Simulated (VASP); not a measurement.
# Li2O (Fm-3m) in VASP: phonons with PBE+D3(BJ)

Aim: the phonons of Li2O with PBE+D3(BJ).

Program: VASP 6.6.1. These are calculated values, not measurements. Logs are shortened: lines on timing, memory, paths and dates and some standing lists are left out, and cuts for length are marked.

## 1. The cell of the first run

Symmetry: Fm-3m, No. 225, cubic system. The conventional cell has a = 4.523 Å, b = 4.523 Å, c = 4.523 Å, α = 90.00°, β = 90.00°, γ = 90.00°. Around Li (site symmetry -43m) lie 4 O at 1.96 Å. O (site symmetry m-3m) has 8 Li at 1.96 Å as nearest neighbours.

## 2. Phonons, PBE+D3(BJ) (phonons at DFT PBE+D3(BJ), scalar-relativistic, plane waves, PAW)

File INCAR:

```
SYSTEM = Li2O
PREC     = Accurate       ! precision mode
ENCUT    = 520            ! plane-wave cutoff, eV
EDIFF    = 1E-8           ! SCF threshold, eV
ISMEAR   = 0              ! smearing method
SIGMA    = 0.01           ! smearing width, eV
LREAL    = .FALSE.        ! projectors in reciprocal space
LASPH    = .TRUE.         ! aspherical terms in the spheres
NELM     = 60             ! most SCF steps
ALGO     = Normal         ! electronic algorithm
ISIF     = 2              ! what is computed and relaxed
LWAVE    = .FALSE.        ! write WAVECAR
LCHARG   = .FALSE.        ! write CHGCAR
GGA      = PE             ! functional
IVDW     = 12             ! dispersion correction
IBRION   = 6              ! ionic algorithm
NFREE    = 2            
POTIM    = 0.015          ! step
NSW      = 1              ! ionic steps
```

File KPOINTS:

```
Automatic mesh
0
G
  8 8 8
  0 0 0
```

File POSCAR:

```
Li2O
1.0
    0.0000000000      2.2614782330      2.2614782330
    2.2614782330      0.0000000000      2.2614782330
    2.2614782330      2.2614782330      0.0000000000
Li O
2 1
Direct
    0.2500000000      0.2500000000      0.2500000000
    0.7500000000      0.7500000000      0.7500000000
    0.0000000000      0.0000000000      0.0000000000
```

Potentials or basis: VASP PAW PBE potentials, release 64 (Li_sv, O).

Run with:

```bash
$ cat potpaw_PBE.64/Li_sv/POTCAR potpaw_PBE.64/O/POTCAR > POTCAR
$ mpirun -np 1 vasp_std > vasp.out
```

OUTCAR:

```text
SYSTEM = Li2O
   PREC = Accurate
   ENCUT = 520
   EDIFF = 1E-8
   ISMEAR = 0
   LREAL = .FALSE.
   LASPH = .TRUE.
   NELM = 60
   ISIF = 2
   GGA = PE
   IVDW = 12
   IBRION = 6
   NFREE = 2
   POTIM = 0.015
   NSW = 1
 IVDW          = 12

 ion  position               nearest neighbor table
   1  0.250  0.250  0.250-   3 1.96   3 1.96   3 1.96   3 1.96   2 2.26   2 2.26   2 2.26   2 2.26
                             2 2.26   2 2.26
   2  0.750  0.750  0.750-   3 1.96   3 1.96   3 1.96   3 1.96   1 2.26   1 2.26   1 2.26   1 2.26
                             1 2.26   1 2.26
   3  0.000  0.000  0.000-   2 1.96   2 1.96   2 1.96   1 1.96   2 1.96   1 1.96   1 1.96   1 1.96

  LATTYP: Found a face centered cubic cell.
 ALAT       =     4.5229564660

  Lattice vectors:

 A1 = (   0.0000000000,   2.2614782330,   2.2614782330)
 A2 = (   2.2614782330,   0.0000000000,   2.2614782330)
 A3 = (   2.2614782330,   2.2614782330,   0.0000000000)

Analysis of symmetry for initial positions (statically):
=====================================================================
 Subroutine PRICEL returns:
 Original cell was already a primitive cell.

 Routine SETGRP: Setting up the symmetry group for a
 face centered cubic supercell.

 Subroutine GETGRP returns: Found 48 space group operations
[... 9 lines left out ...]

 Routine SETGRP: Setting up the symmetry group for a
 face centered cubic supercell.

 Subroutine GETGRP returns: Found 48 space group operations
[... 11 lines left out ...]
                                     Primitive cell

  volume of cell :      23.1317

  direct lattice vectors                    reciprocal lattice vectors
     0.000000000  2.261478233  2.261478233    -0.221094323  0.221094323  0.221094323
     2.261478233  0.000000000  2.261478233     0.221094323 -0.221094323  0.221094323
     2.261478233  2.261478233  0.000000000     0.221094323  0.221094323 -0.221094323

  length of vectors
     3.198213188  3.198213188  3.198213188     0.382946602  0.382946602  0.382946602

  position of ions in fractional coordinates (direct lattice)
     0.250000000  0.250000000  0.250000000
     0.750000000  0.750000000  0.750000000
     0.000000000  0.000000000  0.000000000

  ion indices of the primitive-cell ions
   primitive index   ion index
                 1           1
                 2           2
                 3           3

----------------------------------------------------------------------------------------

 KPOINTS: Automatic mesh

Automatic generation of k-mesh.
 Grid dimensions read from file:
 generate k-points for:    8    8    8

 Generating k-lattice:

  Cartesian coordinates                     Fractional coordinates (reciprocal lattice)
    -0.027636790  0.027636790  0.027636790     0.125000000  0.000000000  0.000000000
     0.027636790 -0.027636790  0.027636790     0.000000000  0.125000000  0.000000000
     0.027636790  0.027636790 -0.027636790     0.000000000  0.000000000  0.125000000

  Length of vectors
     0.047868325  0.047868325  0.047868325

  Shift w.r.t. Gamma in fractional coordinates (k-lattice)
     0.000000000  0.000000000  0.000000000

 Subroutine IBZKPT returns following result:
 ===========================================

 Found     29 irreducible k-points:

 Following reciprocal coordinates:
            Coordinates               Weight
  0.000000  0.000000  0.000000      1.000000
  0.125000  0.000000  0.000000      8.000000
  0.250000  0.000000  0.000000      8.000000
  0.375000  0.000000  0.000000      8.000000
  0.500000  0.000000  0.000000      4.000000
  0.125000  0.125000  0.000000      6.000000
[... 16 lines left out ...]
  0.500000  0.250000  0.125000     48.000000
 -0.375000  0.250000  0.125000     24.000000
 [... further k-points ...]
   k-points           NKPTS =     29   k-points in BZ     NKDIM =     29   number of bands    NBANDS=     10
   number of dos      NEDOS =    301   number of ions     NIONS =      3
   total plane-waves  NPLWV =  13824
   dimension x,y,z NGX =    24 NGY =   24 NGZ =   24
   dimension x,y,z NGXF=    48 NGYF=   48 NGZF=   48
   ions per type =               2   1
   NGX,Y,Z   is equivalent  to a cutoff of  12.48, 12.48, 12.48 a.u.
   NGXF,Y,Z  is equivalent  to a cutoff of  24.95, 24.95, 24.95 a.u.
 SYSTEM =  Li2O
   PREC   = accura    normal or accurate (medium, high low for compatibility)
   ISTART =      0    job   : 0-new  1-cont  2-samecut
   ICHARG =      2    charge: 1-file 2-atom 10-const
   ISPIN  =      1    spin polarized calculation?
   LNONCOLLINEAR =      F non collinear calculations
   LSORBIT =      F    spin-orbit coupling
   LASPH  =      T    aspherical Exc in radial PAW
   ENCUT  =  520.0 eV  38.22 Ry    6.18 a.u.   5.95  5.95  5.95*2*pi/ulx,y,z
   NELM   =     60;   NELMIN=  2; NELMDL= -5     # of ELM steps
   EDIFF  = 0.1E-07   stopping-criterion for ELM
   LREAL  =      F    real-space projection
   EDIFFG = 0.1E-06   stopping-criterion for IOM
   NSW    =     73    number of steps for IOM
   IBRION =      6    ionic relax: 0-MD 1-quasi-New 2-CG
   NFREE  =      2    steps in history (QN), initial steepest desc. (CG)
   ISIF   =      2    stress and relaxation
   ISYM   =      2    0-nonsym 1-usesym 2-fastsym
   POTIM  = 0.0150    time-step for ionic-motion
   TEBEG  =    0.0;   TEEND  =   0.0 temperature during run
   PSTRESS=    0.0 pullay stress
   NELECT =      12.0000    total number of electrons
   NUPDOWN=      -1.0000    fix difference up-down
   EMIN   =  10.00;   EMAX   =-10.00  energy-range for DOS
   EFERMI =   0.00;   METHOD = LEGACY
   ISMEAR =     0;   SIGMA  =   0.01  broadening in eV -4-tet -1-fermi 0-gaus
   EFERMI_NEDOS =   21; number of points for ismear=-14 and -15
   IALGO  =     38    algorithm
   IMIX   =      4    mixing-type and parameters
     AMIX     =   0.40;   BMIX     =  1.00
     AMIX_MAG =   1.60;   BMIX_MAG =  1.00
  volume/ion in A,a.u.               =       7.71        52.03
  Fermi-wavevector in a.u.,A,eV,Ry     =   1.315425  2.485793 23.542753  1.730344
  Thomas-Fermi vector in A             =   2.445609
   LORBIT       =      0    0 simple, 1 ext, 2 COOP (PROOUT), +10 PAW based schemes
   GGA     = PE    functional components
   LHFCALC =     F    Hartree Fock is set to
   AEXX    =    0.0000 exact exchange contribution
   IVDW    =    12    specifies the selected vdW correction
   LEPSILON=     F    determine dielectric tensor
   LRPA    =     F    only Hartree local field effects (RPA)
 finite differences with symmetry
 non-spin polarized calculation
 Gauss-broadening in eV      SIGMA  =   0.01
  energy-cutoff  :      520.00
  volume of cell :       23.13
 maximum number of plane-waves:       636
   NGX = 11   NGY = 11   NGZ = 11

--------------------------------------- Ionic step        1  -------------------------------------------

 number of electron      12.0000009 magnetization

 Free energy of the ion-electron system (eV)
  ---------------------------------------------------
  ext. energy  EPLUGINS =         0.00000000
  ---------------------------------------------------
  free energy    TOTEN  =       -14.31366266 eV

  energy without entropy =      -14.31366266  energy(sigma->0) =      -14.31366266

------------------------ aborting loop because EDIFF is reached ----------------------------------------

 Edisp (eV)   -0.84599

 E8    (eV) :    -0.3294

  FORCE on cell =-STRESS in cart. coord.  units (eV):
  Direction    XX          YY          ZZ          XY          YZ          ZX
  --------------------------------------------------------------------------------------
  -------------------------------------------------------------------------------------
  Total       0.03642     0.03642     0.03642    -0.00000     0.00000     0.00000
  in kB       2.52246     2.52246     2.52246    -0.00000     0.00000     0.00000
  external pressure =        2.52 kB  Pullay stress =        0.00 kB
[... 145 lines left out ...]
  energy  without entropy=      -15.1589135961  energy(sigma->0) =      -15.15891360

--------------------------------------- Ionic step        5  -------------------------------------------

 number of electron      12.0000006 magnetization

 Free energy of the ion-electron system (eV)
  ---------------------------------------------------
  ext. energy  EPLUGINS =         0.00000000
  ---------------------------------------------------
  free energy    TOTEN  =       -14.31292265 eV

  energy without entropy =      -14.31292265  energy(sigma->0) =      -14.31292265

 E-fermi :   1.8100     XC(G=0): -10.0215

 val. band max:        1.6885951131   @ k =   0.0000   0.0000   0.0000
 cond. band min:       6.7810582212   @ k =   0.5000   0.5000   0.0000
 fundamental gap:      5.0924631081
 Fermi energy:         1.8100114454

 k-point     1 :       0.0000    0.0000    0.0000
  band No.  band energies     occupation
      1     -41.1935      2.00000
      2     -40.7900      2.00000
      3     -13.8645      2.00000
      4       1.6877      2.00000
      5       1.6877      2.00000
      6       1.6886      2.00000
      7       7.4461      0.00000
      8      13.9888      0.00000
      9      13.9896      0.00000
     10      13.9897      0.00000
[... 287 lines left out ...]
 k-point    24 :      -0.3750    0.2500    0.1250
  band No.  band energies     occupation
      1     -40.9718      2.00000
      2     -40.9711      2.00000
      3     -13.6058      2.00000
      4      -0.9136      2.00000
      5       0.6279      2.00000
      6       0.8199      2.00000
      7       9.9248      0.00000
      8      12.5214      0.00000
      9      15.2690      0.00000
     10      15.7201      0.00000

 [... further k-points ...]

------------------------ aborting loop because EDIFF is reached ----------------------------------------

 Edisp (eV)   -0.84599

 E8    (eV) :    -0.3294

  FORCE on cell =-STRESS in cart. coord.  units (eV):
  Direction    XX          YY          ZZ          XY          YZ          ZX
  --------------------------------------------------------------------------------------
  -------------------------------------------------------------------------------------
  Total       0.03685     0.03903     0.03903    -0.00000    -0.00000     0.00000
  in kB       2.55202     2.70326     2.70326    -0.00000    -0.00000     0.00000
  external pressure =        2.65 kB  Pullay stress =        0.00 kB
[... 18 lines left out ...]
  FREE ENERGIE OF THE ION-ELECTRON SYSTEM (eV)
  ---------------------------------------------------
  free  energy   TOTEN  =       -15.1589135982 eV

  energy  without entropy=      -15.1589135982  energy(sigma->0) =      -15.15891360

 INTERNAL STRAIN TENSORS FROM DISPLACED ATOMS
 ============================================

 INTERNAL STRAIN TENSOR FOR ION    1 for displacements in x,y,z  (eV/Angst):
          X           Y           Z          XY          YZ          ZX
  --------------------------------------------------------------------------------
  x     0.00000    -0.00000    -0.00000     0.00000    -1.05303     0.00000
  y     0.00000     0.00000     0.00000     0.00000     0.00000    -1.05303
  z     0.00000     0.00000     0.00000    -1.05303     0.00000     0.00000

 INTERNAL STRAIN TENSOR FOR ION    3 for displacements in x,y,z  (eV/Angst):
          X           Y           Z          XY          YZ          ZX
  --------------------------------------------------------------------------------
  x     0.00000     0.00000     0.00000     0.00000     0.00000     0.00000
  y     0.00000     0.00000     0.00000     0.00000     0.00000     0.00000
  z     0.00000     0.00000     0.00000     0.00000     0.00000     0.00000

 Eigenvectors and eigenvalues of the dynamical matrix
 ----------------------------------------------------

   1 f  =   16.834247 THz   105.772694 2PiTHz  561.530043 cm-1    69.620821 meV
             X         Y         Z           dx          dy          dz
      1.130739  1.130739  1.130739     0.025816    0.280270    0.648677
      3.392217  3.392217  3.392217    -0.025816   -0.280270   -0.648677
      0.000000  0.000000  0.000000     0.000000    0.000000    0.000000

   2 f  =   16.834247 THz   105.772694 2PiTHz  561.530043 cm-1    69.620821 meV
             X         Y         Z           dx          dy          dz
      1.130739  1.130739  1.130739     0.706635   -0.010239   -0.023698
      3.392217  3.392217  3.392217    -0.706635    0.010239    0.023698
      0.000000  0.000000  0.000000    -0.000000    0.000000    0.000000
[... 37 lines left out ...]
   9 f/i=    0.020896 THz     0.131294 2PiTHz    0.697021 cm-1     0.086420 meV
             X         Y         Z           dx          dy          dz
      1.130739  1.130739  1.130739    -0.000662   -0.419500    0.241336
      3.392217  3.392217  3.392217    -0.000662   -0.419500    0.241336
      0.000000  0.000000  0.000000    -0.000997   -0.631960    0.363562

 ELASTIC MODULI CONTR FROM IONIC RELAXATION (kBar)
 Direction    XX          YY          ZZ          XY          YZ          ZX
 --------------------------------------------------------------------------------
 XX          -0.0000      0.0000      0.0000      0.0000      0.0000      0.0000
 YY           0.0000     -0.0000     -0.0000      0.0000     -0.0000      0.0000
 ZZ           0.0000     -0.0000     -0.0000      0.0000     -0.0000      0.0000
 XY           0.0000      0.0000      0.0000    -18.8980      0.0000      0.0000
 YZ           0.0000     -0.0000     -0.0000      0.0000    -18.8980     -0.0000
 ZX           0.0000      0.0000      0.0000      0.0000     -0.0000    -18.8980
 --------------------------------------------------------------------------------
```

Wall time 24 s (1 thread of Intel Xeon Platinum 8488C (Sapphire Rapids), shared host); peak memory 0.16 GiB.

Results:

```
Highest phonon frequency at Γ, LO-TO splitting left out : 562 cm⁻¹
Dispersion energy per atom                              : -0.282 eV
```

Phonon frequencies in cm⁻¹ (negative: imaginary):
| q point | frequencies |
| --- | --- |
| (0.000, 0.000, 0.000) | -1 -1 -1 488 488 488 562 562 562 |

Caveat: the cutoff is under 1.25 times the usual one of these potentials, so pressure, stress and relaxed cells hold a basis-set (Pulay) error.
